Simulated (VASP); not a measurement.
Crystal: Re2C.

```
Re C
1.0
     2.85577    0.00000    0.00000
    -1.42789    2.47317    0.00000
     0.00000    0.00000    9.86286
Re C
4 2
Direct
  0.33333 0.66667 0.89165
  0.66667 0.33333 0.39165
  0.66667 0.33333 0.10835
  0.33333 0.66667 0.60835
  0.66667 0.33333 0.75000
  0.33333 0.66667 0.25000
```

The cell is a database's computed one.

Base run:

| Item | Value |
| --- | --- |
| Program | VASP 6.6.1 |
| Functional | PW91 |
| Potentials or basis | VASP PAW PBE potentials, release 64 (Re, C) |
| Cutoff | 520 eV |
| k mesh | 11 × 11 × 3 |
| Occupations | fermi-dirac, width 0.05 eV |
| Spin | no spin polarisation |

Its results: pressure 6.8 GPa; largest force 0.128 eV/Å.

Problem. The run is repeated on the same cell with these changes: functional from PW91 to RPBE; further incar settings from ALGO = Normal; EDIFF = 1e-07 to ALGO = Fast; EDIFF = 1e-06. What comes out?

Solution. Pressure 7.5 GPa; largest force 0.146 eV/Å.

Caveats: the PAW data sets were made with another functional, which shifts forces and pressure a little.

Wall-clock times with 6 atoms in the input: PW91 band structure, 4.7 min; RPBE band structure, 7 min. They ran on one MPI rank of Intel Xeon Platinum 8259CL (Skylake/Cascade Lake). Launch command: `mpirun -np 1 vasp_std > vasp.out`. Each time covers all that its run computed. The hosts were shared with other jobs.
